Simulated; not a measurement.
HoAu2:

```xyz
3
Lattice="-1.8385 1.8385 4.4700 1.8385 -1.8385 4.4700 1.8385 1.8385 -4.4700" Properties=species:S:1:pos:R:3 pbc="T T T"
Au    0.0000    0.0000    5.9630
Au    0.0000    0.0000    2.9770
Ho    0.0000    0.0000    0.0000
```

Alike in all runs: program unnamed; functional PBEsol; potentials or basis built-in PAW; cutoff 420 eV (not typed: the program's choice for these potentials); k mesh 10 × 10 × 10; occupations fermi-dirac, width 0.05 eV.

Starts and where they ended:

```tsv
start	free energy over the lowest (meV/atom)	net moment (μB)	site or absolute moments (μB)	gap
collinear spin, ferromagnetic start of up to 5.5 μB	0.0	3.66	Au -0.01; Ho +3.65	none (metal or under the smearing width)
no spin polarisation	833.8	-	-	none (metal or under the smearing width)
collinear spin, random start of up to 3.73 μB	0.0	3.66	Au -0.01; Ho +3.65	none (metal or under the smearing width)
collinear spin, ferromagnetic start of up to 4 μB	0.0	3.66	Au -0.01; Ho +3.65	none (metal or under the smearing width)
```

Allowing spin polarisation gains 834 meV/atom. A still lower state may exist.

Caveats: without U or exact exchange the f levels are misplaced, which can close gaps and shift moments and volumes; the magnetic or orbital state may not be the lowest (some runs).

Cost: 4 timed runs behind this (PBEsol single point; inputs of 3 atoms) took 13 s to 12 min of wall time each, on 2 threads of Arm Neoverse N1. Launch command: `dft run input.yaml --threads 2 --pin off --max-ram 5632MiB --backend cpu --events-out ev --progress --plain --runs-dir out`. The hosts were shared, and the program was a development build.
